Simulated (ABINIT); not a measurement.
The system is YS.

```
Y S
1.0
     0.00000    2.74365    2.74365
     2.74365    0.00000    2.74365
     2.74365    2.74365    0.00000
Y S
1 1
Cartesian
  2.7437 2.7437 2.7437
  0.0000 0.0000 0.0000
```

```yaml
Program: ABINIT 10.8.3 (patched build)
Task: relaxation of cell and atoms
Functional: LDA
Potentials_or_basis: PseudoDojo NC SR LDA v0.4.1 standard
Cutoff: 980 eV
k_mesh: 6 × 6 × 6
Occupations: fermi-dirac, width 0.05 eV
Spin: no spin polarisation
```

At the start: pressure -4.0 GPa; volume 20.65 Å³/atom.

Where does the relaxation end?

Over 5 steps the energy falls by 10.1 meV/atom and the volume is 19.87 Å³/atom (-3.8 %); space group Fm-3m (No. 225, to 0.05 Å).

The path:
```tsv
step	energy change (eV)	largest force (eV/Å)	pressure (GPa)	volume (Å³)
1	0.0000	0.0000	-3.96	41.31
2	-0.0105	0.0000	-2.80	40.81
3	-0.0201	0.0000	0.16	39.67
4	-0.0202	0.0000	-0.01	39.73
5	-0.0202	0.0000	0.00	39.73
```

Final structure:
```cif
data_structure
_symmetry_space_group_name_H-M 'P 1'
_symmetry_Int_Tables_number 1
_cell_length_a 3.8301
_cell_length_b 3.8301
_cell_length_c 3.8301
_cell_angle_alpha 60.000
_cell_angle_beta 60.000
_cell_angle_gamma 60.000
_cell_volume 39.73
loop_
_atom_site_label
_atom_site_type_symbol
_atom_site_fract_x
_atom_site_fract_y
_atom_site_fract_z
_atom_site_occupancy
Y1 Y 0.50000 0.50000 0.50000 1
S1 S 0.00000 0.00000 0.00000 1
```

Timing: the LDA cell relaxation behind this (2 atoms in its input) took 95 s of wall time on one thread of Arm Neoverse V2. The command was `abinit run.abi > log 2>&1`. The host was shared with other jobs.
